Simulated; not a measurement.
**LiNbO2: do the settings matter for the field gradients?**

Cell: a measured structure from the Crystallography Open Database (COD).

Space group P6_3/mmc (No. 194); a = 2.9210, c = 10.4590 Å, γ = 120.00°.

| site | Wyckoff | site symmetry | x | y | z |
| --- | --- | --- | --- | --- | --- |
| Li | 2a | -3m. | 0.0000 | 0.0000 | 0.0000 |
| Nb | 2d | -6m2 | 0.3333 | 0.6667 | 0.7500 |
| O | 4f | 3m. | 0.3333 | 0.6667 | 0.1285 |

One atom of each set is listed.

Reference run. Method: Kohn–Sham DFT, PBE, plane waves and PAW, scalar-relativistic, collinear spin, 420 eV cutoff, Γ-centred 12×12×3 k-points, Fermi–Dirac smearing 0.02 eV. Start moments as typed (μB): 2 on each Nb, none on the rest.

Problem. The input is changed as follows: `total_charge`: not typed → -4; `scf.max_iter`: not typed → 80. What happens to V_zz (10²¹ V/m²) and η?

Solution. 

| site | V_zz reference | η reference | V_zz changed | η changed |
| --- | --- | --- | --- | --- |
| Li | 0.008 | 0.00 | 0.060 | 0.00 |
| Nb | 4.66 | 0.00 | 4.91 | 0.00 |
| O | -2.41 | 0.00 | -0.55 | 0.00 |

The largest change of V_zz is on O, from -2.41 to -0.55. In per cent, |V_zz| changes by +5 on Nb, -77 on O (all sites that start above 2). The changed cell holds a charge of -4 on a uniform background, so it isn't the neutral crystal. At these positions the changed run has forces up to 4.8 eV/Å, so its atoms aren't at their own equilibrium. The gap no longer holds the Fermi energy in the changed run, so its gradients also hang on the k-mesh and the smearing. SCF iterations: 9 and 15. The changed input holds a charge that the system can't hold, so its numbers aren't properties of the crystal.

On the reference run: The calculated pressure of 7 GPa (PBE) comes largely from the unrelaxed atoms: it is 0.7 GPa once they are relaxed in the same cell. The largest force is 1.3 eV/Å, so the atoms aren't at the calculated equilibrium and relaxing them would move these values. Without spin–orbit coupling (the program notes it for Nb) the gradients can shift by some per cent, and by up to a factor of two, as the program warns. The start moments die out, and the run ends without spin.

Run times: 3 timed runs behind this (inputs of 8 atoms) took 12 to 24 s of wall time each, on one thread of Intel Xeon Platinum 8488C (Sapphire Rapids). Launch command: `dft run input.yaml --threads 1 --pin off --max-ram 3072MiB --backend cpu --events-out ev --progress --plain --runs-dir out`. The hosts were shared, and the program was a development build.
